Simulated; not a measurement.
Free-standing sheet of SiS2, cell area 44.734 Å²:

```yaml
crystal:
  lattice:
    - [5.87304, 0.00000, 0.00000]
    - [0.00000, 7.61688, 0.00000]
    - [0.00000, 0.00000, 32.14501]
  periodic: [true, true, false]
  atoms:
    - { symbol: S, position: [0.18111, 0.63699, 0.45042] }
    - { symbol: S, position: [0.68111, 0.86301, 0.45042] }
    - { symbol: S, position: [0.20483, 0.11361, 0.45782] }
    - { symbol: S, position: [0.70483, 0.38639, 0.45782] }
    - { symbol: Si, position: [0.34321, 0.86407, 0.47595] }
    - { symbol: Si, position: [0.84321, 0.63593, 0.47595] }
    - { symbol: Si, position: [0.67344, 0.36407, 0.52405] }
    - { symbol: Si, position: [0.17344, 0.13593, 0.52405] }
    - { symbol: S, position: [0.81182, 0.61361, 0.54218] }
    - { symbol: S, position: [0.31182, 0.88639, 0.54218] }
    - { symbol: S, position: [0.83554, 0.13699, 0.54958] }
    - { symbol: S, position: [0.33554, 0.36301, 0.54958] }
```

The calculation used DFT PBE+D3(BJ), scalar-relativistic, plane waves, PAW. Cutoff 420 eV; k points 4×4×1 on the computed 12-atom cell (Γ-centred); Gaussian smearing, width 0.02 eV; no spin polarisation. The sheet is isolated along c (Coulomb cut-off).

In an external field along +c, atoms held, its energy changes by -22.750 meV a cell at +0.2 V/Å and by -22.751 meV at −0.2 V/Å.

Q: What dipole and polarisability along c does the sheet have?

A: ΔE = −pF − αF²/2. The odd part gives p = −[ΔE(+F) − ΔE(−F)]/(2F) = 0.0000 e·Å a cell (none within the accuracy). The even part gives α = −[ΔE(+F) + ΔE(−F)]/F² = 1.1375 e·Å²/V.

Q: What thickness does that polarisability stand for?

A: α/(ε0·A) = 1.1375 × 180.95/44.734 = 4.60 Å. For a slab of thickness t and dielectric constant ε this equals t(1 − 1/ε), so it is the thickness over which the sheet would screen the field wholly.

Q: Predict the energy change at +0.35 V/Å.

A: −p·0.35 − α·0.35²/2 = -69.67 meV; the calculation gives -69.69 meV, so the response is still linear.

Wall time of the runs with 12 atoms in the input: PBE+D3(BJ) single point (3 runs), 45 to 47 s each; PBE+D3(BJ) cell relaxation (2 runs), 48 to 93 s each. They ran on 2 threads (processor not recorded). Launch command: `dft run input.yaml --threads 2 --pin off --max-ram 6144MiB --backend cpu --events-out ev --progress --plain --runs-dir out`. This isn't a like-for-like benchmark. The program was a development build.
